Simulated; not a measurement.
**Gradients in SnS at several cell volumes**

Reference cell: an entry of the Crystallography Open Database (COD), its atoms then relaxed with PBE in this cell.

```cif
data_SnS
_symmetry_space_group_name_H-M 'Pnma'
_symmetry_Int_Tables_number 62
_cell_length_a 11.3200
_cell_length_b 4.0500
_cell_length_c 4.2420
_cell_angle_alpha 90.000
_cell_angle_beta 90.000
_cell_angle_gamma 90.000
loop_
_atom_site_label
_atom_site_type_symbol
_atom_site_symmetry_multiplicity
_atom_site_Wyckoff_symbol
_atom_site_fract_x
_atom_site_fract_y
_atom_site_fract_z
Sn Sn 4 c 0.1204 0.2500 0.1080
S S 4 c 0.8517 0.2500 0.4769
```

One atom of each set is listed.

The numbers come from a DFT calculation (PBE, plane waves and PAW, scalar-relativistic, 420 eV cutoff, Γ-centred 4×11×10 k-points, Fermi–Dirac smearing 0.02 eV).

The cell is scaled uniformly, and the ions relax again at each size.

| V/V₀ | Sn V_zz (η) | S V_zz (η) |
| --- | --- | --- |
| 0.94 | -10.79 (0.32) | -2.27 (0.03) |
| 0.96 | -10.93 (0.31) | -2.47 (0.02) |
| 0.98 | -11.01 (0.31) | -2.73 (0.06) |
| 1.00 | ? | ? |
| 1.02 | -11.46 (0.27) | -3.02 (0.10) |
| 1.04 | -11.67 (0.24) | -3.22 (0.10) |
| 1.06 | -12.10 (0.23) | -3.43 (0.10) |

**Question.** Fill in the row for V/V₀ = 1.00 (V_zz in 10²¹ V/m²).

**Answer.** Sn: -11.20 (0.30), S: -2.86 (0.08). Worked for Sn: a power law through the other 6 rows, |V_zz| = 11.33 × (V/V₀)^0.92, gives 11.33 at V/V₀ = 1.00, against 11.20 from the run (+1.1 %). Logarithmic slopes d ln|V_zz|/d ln V over the series: Sn 0.9, S 3.3. Point charges on a uniformly scaled lattice would give −1; atoms that shift within the cell as it changes, and charge that moves in the bonds, make the difference.

No dispersion correction is included, which matters between the layers of this solid.

Without spin–orbit coupling (the program notes it for Sn) the gradients can shift by some per cent, and by up to a factor of two, as the program warns.

Run times: 7 timed runs behind this (inputs of 8 atoms) took 1.9 to 4.2 min of wall time each (median 3 min), on one thread of Intel Xeon Platinum 8488C (Sapphire Rapids). Launch command: `dft run input.yaml --threads 1 --pin off --max-ram 3072MiB --backend cpu --events-out ev --progress --plain --runs-dir out`. The hosts were shared with other jobs. The program was a development build.
